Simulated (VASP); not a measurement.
CeB2Rh3:

```
Ce Rh B
1.0
     5.49900    0.00000    0.00000
    -2.74950    4.76227    0.00000
     0.00000    0.00000    3.08500
Ce Rh B
1 3 2
Direct
  0.00000 0.00000 0.00000
  0.00000 0.50000 0.50000
  0.50000 0.50000 0.50000
  0.50000 0.00000 0.50000
  0.66667 0.33333 0.00000
  0.33333 0.66667 0.00000
```

```yaml
Program: VASP 6.6.1
Task: relaxation of cell and atoms
Functional: RPBE
Potentials_or_basis: VASP PAW PBE potentials, release 64 (Ce, Rh_pv, B)
Cutoff: 600 eV
k_mesh: 5 × 5 × 7
Occupations: fermi-dirac, width 0.05 eV
Spin: collinear spin, ferromagnetic start
Starting_moments: "[1.0, 0.6, 0.6, 0.6, 0.0, 0.0] μB"
```

At the start: pressure 3.1 GPa; volume 13.46 Å³/atom.

**Question.** Where does the relaxation end?

**Answer.** Over 9 steps the energy falls by 3.3 meV/atom and the volume is 13.69 Å³/atom (+1.7 %); space group P6/mmm (No. 191, to 0.05 Å); moment 0.00 μB per cell.

Step by step:
| step | energy change (eV) | largest force (eV/Å) | pressure (GPa) | volume (Å³) |
| --- | --- | --- | --- | --- |
| 1 | 0.0000 | 0.0000 | 3.07 | 80.79 |
| 2 | 0.0080 | 0.0000 | -4.08 | 83.84 |
| 3 | -0.0134 | 0.0000 | -0.22 | 82.12 |
| 4 | -0.0165 | 0.0000 | -0.13 | 82.11 |
| 5 | -0.0198 | 0.0000 | 0.09 | 82.08 |
| 6 | -0.0199 | 0.0000 | 0.18 | 82.07 |
| 7 | -0.0199 | 0.0000 | 0.19 | 82.07 |
| 8 | -0.0197 | 0.0000 | -0.42 | 82.33 |
| 9 | -0.0199 | 0.0000 | 0.01 | 82.15 |

Final structure:
```
CELL_PARAMETERS angstrom
5.47871 0.00000 0.00000
-2.73935 4.74470 0.00000
0.00000 0.00000 3.16021
ATOMIC_POSITIONS crystal
Ce 0.00000 0.00000 0.00000
Rh 0.00000 0.50000 0.50000
Rh 0.50000 0.50000 0.50000
Rh 0.50000 0.00000 0.50000
B 0.66667 0.33333 0.00000
B 0.33333 0.66667 0.00000
```

Caveat: the magnetic or orbital state may not be the lowest; the PAW data sets were made with another functional, which shifts forces and pressure a little; without U or exact exchange the f levels are misplaced, which can close gaps and shift moments and volumes.

Cost: the RPBE cell relaxation behind this (6 atoms in its input) needed 18 min on one MPI rank of Intel Xeon 6975P-C (Granite Rapids). Command: `mpirun -np 1 vasp_std > vasp.out`. The host was shared with other jobs.
